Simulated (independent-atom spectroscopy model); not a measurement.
LiAlPO₄F: electron backscattering and penetration

Material: LiAlPO₄F, density 3.016 g/cm³ (from a DFT-relaxed cell). Simulated by single-scattering Monte Carlo in a thick homogeneous target (6000 tracks per energy, so values carry statistical noise): Dirac partial-wave elastic cross sections of free atoms and continuous slowing down by the Joy-Luo formula, without straggling or secondary electrons. Tracks are followed down to 3 % of the beam energy or 100 eV, whichever is larger.

Input settings:

```yaml
task: "sem"
elements: ["Li", "Al", "P", "O", "F"]
counts: [1, 1, 1, 4, 1]
density: 3.016   # g/cm^3
beam_energy: [2, 10, 15]   # keV
tilt: 0   # deg
```

Beam tilt 0° from the normal.

| beam (keV) | backscatter coefficient | mean exit energy / beam energy | depth holding 99 % of tracks (nm) | median deposition depth (nm) | radius holding 90 % of exits (nm) |
| --- | --- | --- | --- | --- | --- |
| 2 | 0.14 | 0.60 | 60 | 23 | 34 |
| 10 | 0.11 | 0.59 | 870 | 350 | 540 |
| 15 | 0.10 | 0.60 | 1800 | 710 | 1100 |

Run: 0.81 s of CPU time on 1 thread of Intel(R) Xeon(R) Processor @ 2.60GHz (shared host), peak memory 0.87 GiB.
